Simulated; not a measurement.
## A run on Al$_{2}$O$_{3}$ that went wrong

The input below was meant for crystalline Al$_{2}$O$_{3}$, with PBE, plane waves and PAW.

```yaml
crystal:
  lattice:
    - [1.500843248, 0.8665122532, 5.76671378]
    - [-1.500843248, 0.8665122532, 5.76671378]
    - [0.0, -1.7330245065, 5.76671378]
  atoms:
    - { symbol: Al, position: [0.8148179958, 0.8293664092, 0.808082168] }
    - { symbol: Al, position: [0.3134694777, 0.2734290809, 0.3179462095] }
    - { symbol: O, position: [0.9893619534, 0.9172359114, 0.9902907656] }
    - { symbol: O, position: [0.4485264718, 0.3908686725, 0.4424316441] }
    - { symbol: O, position: [0.2448715624, 0.135162278, 0.2209889597] }
basis:
  ecutwfc: 420
kpoints:
  mp_grid: { grid: [6, 6, 6] }
hamiltonian:
  xc: pbe
scf:
  occupations: { method: gaussian, width: 0.02 }
output:
  forces: true
  stress: true
  eigenvalues: true
relax:
  adjacent_minimum: "off"
  f_tol: 0.005
  max_steps: 3
  cell: { stress_tol: 0.05 }
```

Command:

```bash
dft run input.yaml --threads 1 --pin off --max-ram 2560MiB --backend cpu --events-out ev --progress --plain --runs-dir out
```

The program printed (HF is the Harris–Foulkes energy, dr2 the density residual in eV):

```text
k-points: 112 of 216 (time reversal used)
Initial density: superposition of atomic densities, corrected by the library's trained network
SCF iter   1: HF=-2783.561536 eV  Δρ=2.80e-3  dr2=5.90e-3
SCF iter   2: HF=-2783.560909 eV  Δρ=1.21e-3  dr2=6.16e-4
SCF iter   3: HF=-2783.561090 eV  Δρ=4.23e-4  dr2=4.01e-5
SCF iter   4: HF=-2783.561207 eV  Δρ=8.75e-5  dr2=1.54e-6
   ...
SCF 1 converged in 6 iterations: F = -2783.561208 eV  dr2 = 7.68e-9
relax step   1: F+E_penalty+E_count = -2783.56120822 eV  Δ(F+E_penalty+E_count) = +0.000e0 eV  max|allowed force component| = 2.856e0 eV/Å  Δτ_max = 0.0000 Å  P = +15.857 GPa  Ω = 44.998 Å³  (6 SCF iters, dr2 threshold 1.00e-7 eV, accepted)
Crystal: 5 atoms, lattice volume = 45.348 Å³
Basis set: ecut = 420 eV, 857 PW (Γ), FFT grids on a1−a3, a2−a3, a3, exchange–correlation on 48×48×90 points (8 copies of the dense FFT grid, shifted against one another)
Initial density: handed on by an earlier stage of this run
SCF 2 converged in 6 iterations: F = -2784.079915 eV  dr2 = 3.99e-8
relax step   2: F+E_penalty+E_count = -2784.07991458 eV  Δ(F+E_penalty+E_count) = -5.187e-1 eV  max|allowed force component| = 1.730e0 eV/Å  Δτ_max = 0.1226 Å  P = +8.652 GPa  Ω = 45.348 Å³  energy of the carried Pulay correction = -1.740e-3 eV  (6 SCF iters, dr2 threshold 5.00e-7 eV, accepted)
Crystal: 5 atoms, lattice volume = 46.516 Å³
Basis set: ecut = 420 eV, 905 PW (Γ), FFT grids on a1−a3, a2−a3, a3, exchange–correlation on 48×48×90 points (8 copies of the dense FFT grid, shifted against one another)
SCF iter   7: HF=-2784.330543 eV  Δρ=2.31e-6  dr2=1.51e-9
SCF iter   8: HF=-2784.330543 eV  Δρ=5.46e-7  dr2=6.67e-11
SCF iter   9: F=-2784.330543 eV  HF=-2784.330543 eV  Δρ=6.59e-8  dr2=1.01e-12
SCF 3 converged in 9 iterations: F = -2784.330543 eV  dr2 = 1.01e-12
relax step   3: F+E_penalty+E_count = -2784.33054298 eV  Δ(F+E_penalty+E_count) = -2.506e-1 eV  max|allowed force component| = 4.416e-1 eV/Å  Δτ_max = 0.1283 Å  P = -0.149 GPa  Ω = 46.516 Å³  energy of the carried Pulay correction = -7.433e-3 eV  (9 SCF iters, accepted)
Step failed. What follows is not a result of the run: it is the report of the last solve that finished, which converged after 9 SCF iterations.
Free energy (F): -2784.330543 eV
E sigma→0 (E₀):  -2784.330543 eV
Fermi energy:    9.423703 eV
--- Forces (eV/Å), atoms counted from 1 ---
  atom   1  Al    -0.01780473     0.00044126     0.44163553
  atom   2  Al    -0.00340949     0.01562469    -0.13040490
  atom   3  O     -0.01812984    -0.00690093     0.28285471
  atom   4  O      0.05288651    -0.03650490    -0.27594157
  atom   5  O     -0.01354171     0.02734116    -0.31815153
--- Stress (GPa, compression-positive) ---
       -0.090396      -0.113149       0.428625
       -0.113149      -0.524663      -0.154411
        0.428625      -0.154402      -2.146836
  P = ⅓ Tr σ = -0.9206 GPa (-9.206 kbar)
```

Problem. Which fault does the input hold?
A. An SCF threshold too tight for the iterations allowed
B. Lattice vectors in bohr read as angstrom
C. A relaxation cut at too few steps
D. One k-point for a metal
E. No empty bands beside a smearing

Solution. C. Forces or stress still stood over their tolerances at the last step allowed. The cure is more steps.

The change to the input:

```diff
 relax:
-  max_steps: 3
+  max_steps: 100
```

With the mended input the run converges and gives a gap on the mesh of 4.01 eV, a pressure of 0.04 GPa.

Time of the mended run: 70 s on 1 thread of Intel(R) Xeon(R) Processor @ 2.70GHz, on a shared host, peak memory 0.42 GiB.

This form isn't the usual stable structure of the compound.